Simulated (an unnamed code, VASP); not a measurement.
**GaP in VASP and in the unnamed code**

```
CELL_PARAMETERS angstrom
3.84172 0.00000 0.00000
-1.92086 3.32703 0.00000
0.00000 0.00000 6.33293
ATOMIC_POSITIONS crystal
Ga 0.33333 0.66667 0.00005
Ga 0.66667 0.33333 0.50005
P 0.33333 0.66667 0.37395
P 0.66667 0.33333 0.87395
```

Measurements of this composition are mostly on another form, of space group No. 216.

Alike in both runs: task single point; functional PBE; k mesh 8 × 8 × 4; occupations gaussian, width 0.02 eV; no spin polarisation.

|  | VASP | unnamed code |
| --- | --- | --- |
| version | VASP 6.6.1 | unnamed code |
| potentials or method | VASP PAW PBE potentials, release 64 (Ga_d, P) | unnamed-code PAW |
| plane-wave cutoff (eV) | 520 | 420 |
| valence electrons in the cell | 36 | 36 |

```csv
,VASP,unnamed code,unnamed code less VASP
gap on the k mesh at the Fermi level (eV),1.37,1.37,+0.001
least direct gap on the mesh (eV),1.37,1.37,+0.001
pressure (GPa),2.4,2.5,+0.10
```

With one functional, cell and mesh, what is left measures potentials, basis and numerics.

A k mesh can miss the band edges.

Time and hardware:

|  | VASP | unnamed code |
| --- | --- | --- |
| wall time | not given | 2.6 s |
| run on | 1 core | 2 threads |
| processor | Intel Xeon 6975P-C (Granite Rapids) | Intel Xeon at 2.7 GHz |
| launch command | `mpirun -np 1 vasp_std > vasp.out` | `dft run input.yaml --threads 2 --pin off --max-ram 5632MiB --backend cpu --events-out ev --progress --plain --runs-dir out` |

Each time is that of a single run on a host shared with other jobs, which can slow it. A time includes anything else that the run computed. The unnamed code was a development build. These times show the scale of the cost.
